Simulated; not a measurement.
ZnCu2SnS4: the effect of target pressure

The system is ZnCu2SnS4.

```
Sn Zn Cu S
1.0
    -2.71710    2.71710    5.42480
     2.71710   -2.71710    5.42480
     2.71710    2.71710   -5.42480
Sn Zn Cu S
1 1 2 4
Direct
  0.50000 0.50000 0.00000
  0.25000 0.75000 0.50000
  0.75000 0.25000 0.50000
  0.00000 0.00000 0.00000
  0.62799 0.62839 0.51280
  0.88481 0.37201 0.00040
  0.11559 0.11519 0.48720
  0.37161 0.88441 0.99960
```

Alike in all runs:

```yaml
Program: an electronic-structure code
Task: relaxation of cell and atoms
Functional: PBEsol
Potentials_or_basis: built-in PAW
Cutoff: "420 eV (not typed: the program's choice for these potentials)"
k_mesh: 7 × 7 × 7
Occupations: fermi-dirac, width 0.05 eV
Spin: no spin polarisation
```

Each run relaxes the cell or the atoms first.

| target pressure | relaxed volume (Å³/atom) | gap on the mesh (eV) |
| --- | --- | --- |
| 0 GPa | 19.41 | 0.11 |
| 2 GPa | 18.96 | 0.17 |
| 5 GPa | ? | ? |
| 10 GPa | 17.59 | 0.39 |
| 20 GPa | 16.42 | 0.60 |
| 30 GPa | 15.56 | 0.77 |

Q: What does the run with target pressure 5 GPa give?

A: Relaxed volume 18.37 Å³/atom; gap on the mesh 0.26 eV.

Worked out: In Murnaghan's law V^(-B') rises as a straight line in P. The other rows fit best with B' = 4.2, V0 = 19.41 Å³/atom and B0 = 82 GPa, which gives 18.39 Å³/atom at 5 GPa, against the run's 18.37. A parabola through the other rows of the gap on the mesh, of slope 0.0274 eV per GPa there, gives 0.26 eV, against the run's 0.26.

Caveats: odd divisions of the mesh miss points on the zone boundary, where band edges often lie, so the gap on the mesh can be too wide; the plane-wave basis is chosen anew once the cell has moved, so the energies of steps on either side of that aren't comparable; spin-orbit coupling is left out, which moves the levels of the heavy elements; the PAW data sets come from PBE, with cores solved anew for the run's functional, which leaves a small shift of forces and pressure; the volume moved by over 15 % (some runs).

A k mesh can miss the band edges.

Cost: 6 timed runs behind this (PBEsol cell relaxation; inputs of 8 atoms) took 94 s to 2.4 min of wall time each (median 2 min), on 4 threads of Arm Neoverse V1. Launch command: `dft run input.yaml --threads 4 --pin off --max-ram 11264MiB --backend cpu --events-out ev --progress --plain --runs-dir out`. The hosts were shared with other jobs. The program was a development build.
